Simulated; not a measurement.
**Relaxing Ti3Si**

Computed with DFT r2SCAN, scalar-relativistic, plane waves, PAW.

The start is a database structure of Ti3Si, space group Fm-3m (No. 225).

Input of the last, converged step (default PAW datasets):

```yaml
crystal:
  lattice:
    - [0.0, 3.144356, 3.144356]
    - [3.144356, 0.0, 3.144356]
    - [3.144356, 3.144356, 0.0]
  atoms:
    - { symbol: Ti, position: [0.75, 0.75, 0.75] }
    - { symbol: Ti, position: [0.25, 0.25, 0.25] }
    - { symbol: Ti, position: [0.0, 0.0, 0.0] }
    - { symbol: Si, position: [0.5, 0.5, 0.5] }
basis:
  ecutwfc: 500
kpoints:
  mp_grid: { grid: [12, 12, 12] }
hamiltonian:
  xc: r2scan
scf:
  occupations: { method: gaussian, width: 0.1 }
output:
  forces: true
  stress: true
  eigenvalues: true
relax:
  adjacent_minimum: "off"
  f_tol: 0.01
  max_steps: 80
  cell: { stress_tol: 0.05 }
```

Launched as:

```bash
dft run input.yaml --threads 1 --pin off --max-ram 3072MiB --backend cpu --events-out ev --progress --plain --runs-dir out
```

The run took 68 s on 1 thread of Arm Neoverse V1, with other jobs on the host, peak memory 0.62 GiB.

The program printed at the end:

```
SCF converged after 6 iterations
Free energy (F): -8153.450619 eV
Harris-Foulkes:  -8153.450619 eV  (|F-HF|=9.09e-13)
Internal energy: -8153.414467 eV  (E = F + TS)
E sigma→0 (E₀):  -8153.432543 eV
Entropy (-TS):   -0.036153 eV (-9.038 meV/atom)
Fermi energy:    13.892740 eV
--- Per-component energies (eV) ---
  E_band       = -452.428318
  E_kinetic    = 866.655182
  E_local      = -2580.480049  (includes V_loc(G=0)·N_el)
  E_nonlocal   = 48.535414
  E_hartree    = 1091.264446
  E_xc         = -332.887253
  E_vxc        = -452.465496  (∫ρ·V_xc dr)
  E_paw        = -3692.148080  (= ΣΔE_a)
  E_vpaw       = -546.900664  (= ΣTr[D̂ρ^β])
  E_aug_tail   = 0.000290  (compensation charges beyond the density's cutoff)
  E_vtau       = 29.698016  (kinetic-family band-sum trace: ∫τ·v_τ [+ j·A + Jᵃ·Aᵃ] dr)
  E_ewald      = -3553.517612
  E_core_change = -0.836804  (= ΣΔE_core)
  E_smearing   = -0.036153  (= −TS)
  E_closure    =  0.000000  (closes the sum)
  Σ components = -8153.450619   (vs F -8153.450619, Δ=0.00e0)
--- Forces (eV/Å), atoms counted from 1 ---
  atom   1  Ti     0.00000000     0.00000000     0.00000000
  atom   2  Ti     0.00000000     0.00000000     0.00000000
  atom   3  Ti     0.00000000     0.00000000     0.00000000
  atom   4  Si     0.00000000     0.00000000     0.00000000
  max |Σ_I F_I| component: 6.48e-17 eV/Å
--- Stress (GPa, compression-positive) ---
       -0.035260       0.000000       0.000000
        0.000000      -0.035260       0.000000
        0.000000       0.000000      -0.035260
  P = ⅓ Tr σ = -0.0353 GPa (-0.353 kbar)
--- Relaxed structure (3 steps of the walk, 3 accepted, 1 SCFs on fresh bases) ---
  F+E_penalty+E_count = -8153.45061930 eV   max|allowed force component| = 2.336e-16 eV/Å   (the final SCF, on the basis selected at the relaxed cell)
  cell:  # Å, volume = 61.2512 Å³
    - [0.000000, 3.128683, 3.128683]
    - [3.128683, 0.000000, 3.128683]
    - [3.128683, 3.128683, 0.000000]
  atoms:
    - { symbol: Ti, position: [0.75, 0.75, 0.75] }
    - { symbol: Ti, position: [0.25, 0.25, 0.25] }
    - { symbol: Ti, position: [0.000000, 0.000000, 0.000000] }
    - { symbol: Si, position: [0.5, 0.5, 0.5] }
```

Total energies depend on the potentials used, so only differences within one code and one set of settings carry meaning.

The result has space group Fm-3m (No. 225). Ti on Wyckoff site c (2 atoms of the primitive cell) is coordinated by 4 Si at 2.71 Å, 4 Ti at 2.71 Å and 6 Ti at 3.13 Å; around Ti on Wyckoff site a (1 atom of the primitive cell) lie 8 Ti at 2.71 Å and 6 Si at 3.13 Å; Si has 8 Ti at 2.71 Å and 6 Ti at 3.13 Å.

Against the elements it lies at -0.31 eV/atom. Energies over the elements count from the elements' standard structures at the same level, with no empirical corrections.

For metals, differences of a few meV/atom aren't resolved.

A structure relaxed within its symmetry needn't be a true minimum.